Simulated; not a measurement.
This is a relaxation of cell and atoms with a plane-wave code on Sr2HfO4 (I4/mmm) from a database of computed structures; the level of theory is PBEsol. The input holds the cell as the database lists it.

```yaml
crystal:
  lattice:
    - [-2.03927323, 2.03927323, 6.37291046]
    - [2.03927323, -2.03927323, 6.37291046]
    - [2.03927323, 2.03927323, -6.37291046]
  atoms:
    - { symbol: Sr, position: [0.64732453, 0.64732453, 0.0] }
    - { symbol: Sr, position: [0.35267547, 0.35267547, 0.0] }
    - { symbol: Hf, position: [0.0, 0.0, 0.0] }
    - { symbol: O, position: [0.5, 0.0, 0.5] }
    - { symbol: O, position: [0.0, 0.5, 0.5] }
    - { symbol: O, position: [0.83630069, 0.83630069, 0.0] }
    - { symbol: O, position: [0.16369931, 0.16369931, 0.0] }
kpoints:
  mp_grid: { grid: [8, 8, 8] }
hamiltonian:
  xc: pbesol
scf:
  occupations: { method: fermi_dirac, width: 0.03 }
relax:
  f_tol: 0.01
  cell: {}
  max_steps: 120
output:
  write_density: true
  write_potential: true
  elf: true
  volumetric_format: npy
```

The trajectory has 6 recorded frames, each with fractional positions and then forces in eV/Å along x, y and z. The last, and any step after a large change of cell, is solved on a basis re-selected at its cell; pressure is positive in compression.

Step 1: energy 0.0 meV/atom from step 1, largest force component 0.225 eV/Å, pressure -0.71 GPa; a = 6.995 Å, b = 6.995 Å, c = 6.995 Å, α = 146.10°, β = 146.10°, γ = 48.70°
```
Sr 0.6473 0.6473 0.0000     0.000   0.000   0.018
Sr 0.3527 0.3527 0.0000     0.000   0.000  -0.018
Hf 0.0000 0.0000 0.0000     0.000   0.000   0.000
O  0.5000 0.0000 0.5000     0.000   0.000   0.000
O  0.0000 0.5000 0.5000     0.000   0.000   0.000
O  0.8363 0.8363 0.0000     0.000   0.000  -0.225
O  0.1637 0.1637 0.0000     0.000   0.000   0.225
```

Step 2 (rejected): energy +3.1 meV/atom from step 1, largest force component 0.559 eV/Å, pressure +1.13 GPa; a = 6.895 Å, b = 6.895 Å, c = 6.895 Å, α = 145.62°, β = 145.62°, γ = 49.41°
```
Sr 0.6435 0.6435 0.0000     0.000   0.000   0.559
Sr 0.3565 0.3565 0.0000     0.000   0.000  -0.559
Hf 0.0000 0.0000 0.0000     0.000   0.000   0.000
O  0.5000 0.0000 0.5000     0.000   0.000   0.000
O  0.0000 0.5000 0.5000     0.000   0.000   0.000
O  0.8330 0.8330 0.0000     0.000   0.000   0.337
O  0.1670 0.1670 0.0000     0.000   0.000  -0.337
```

Problem. Estimate where the relaxation ends.

Solution.
Step 3: energy -1.2 meV/atom from step 1, largest force component 0.110 eV/Å, pressure -0.11 GPa; a = 6.962 Å, b = 6.962 Å, c = 6.962 Å, α = 145.94°, β = 145.94°, γ = 48.93°
```
Sr 0.6466 0.6466 0.0000     0.000   0.000   0.110
Sr 0.3534 0.3534 0.0000     0.000   0.000  -0.110
Hf 0.0000 0.0000 0.0000     0.000   0.000   0.000
O  0.5000 0.0000 0.5000     0.000   0.000   0.000
O  0.0000 0.5000 0.5000     0.000   0.000   0.000
O  0.8352 0.8352 0.0000     0.000   0.000  -0.055
O  0.1648 0.1648 0.0000     0.000   0.000   0.055
```

Step 4: energy -1.3 meV/atom from step 1, largest force component 0.063 eV/Å, pressure -0.16 GPa; a = 6.956 Å, b = 6.956 Å, c = 6.956 Å, α = 145.89°, β = 145.89°, γ = 49.01°
```
Sr 0.6468 0.6468 0.0000     0.000   0.000   0.063
Sr 0.3532 0.3532 0.0000     0.000   0.000  -0.063
Hf 0.0000 0.0000 0.0000     0.000   0.000   0.000
O  0.5000 0.0000 0.5000     0.000   0.000   0.000
O  0.0000 0.5000 0.5000     0.000   0.000   0.000
O  0.8350 0.8350 0.0000     0.000   0.000  -0.025
O  0.1650 0.1650 0.0000     0.000   0.000   0.025
```

Step 5: energy -1.4 meV/atom from step 1, largest force component 0.005 eV/Å, pressure 0.00 GPa; a = 6.949 Å, b = 6.949 Å, c = 6.949 Å, α = 145.86°, β = 145.86°, γ = 49.06°
```
Sr 0.6471 0.6471 0.0000     0.000   0.000   0.002
Sr 0.3529 0.3529 0.0000     0.000   0.000  -0.002
Hf 0.0000 0.0000 0.0000     0.000   0.000   0.000
O  0.5000 0.0000 0.5000     0.000   0.000   0.000
O  0.0000 0.5000 0.5000     0.000   0.000   0.000
O  0.8349 0.8349 0.0000     0.000   0.000  -0.005
O  0.1651 0.1651 0.0000     0.000   0.000   0.005
```

Step 6: energy -1.1 meV/atom from step 1, largest force component 0.005 eV/Å, pressure -0.04 GPa; a = 6.949 Å, b = 6.949 Å, c = 6.949 Å, α = 145.86°, β = 145.86°, γ = 49.06°
```
Sr 0.6471 0.6471 0.0000     0.000   0.000   0.002
Sr 0.3529 0.3529 0.0000     0.000   0.000  -0.002
Hf 0.0000 0.0000 0.0000     0.000   0.000   0.000
O  0.5000 0.0000 0.5000     0.000   0.000   0.000
O  0.0000 0.5000 0.5000     0.000   0.000   0.000
O  0.8349 0.8349 0.0000     0.000   0.000  -0.005
O  0.1651 0.1651 0.0000     0.000   0.000   0.005
```

The walk took 5 steps and changed the volume by -0.7 %. The last SCF, on a fresh basis, lies 1.1 meV an atom below the first. At the end: space group I4/mmm (No. 139), tetragonal; a = 4.080 Å, c = 12.644 Å in the conventional setting, 15.03 Å³ an atom. Sr is surrounded by 9 O at 2.37–2.89 Å; Hf is surrounded by 6 O at 2.04–2.09 Å; O is surrounded by 2 Hf at 2.04 Å and 4 Sr at 2.76 Å; O is surrounded by 1 Hf at 2.09 Å and 5 Sr at 2.37–2.89 Å.

Run as `dft run input.yaml --threads 2 --pin off --max-ram 20275MiB --backend cpu --events-out ev --progress --plain --runs-dir out`. Wall time 37 s on 2 threads of AMD EPYC 7R13 Processor (Zen 3), on a shared host, load about 3.0 per core; peak host memory 0.75 GiB.

The values are computed, spin-unpolarised, and not measurements.
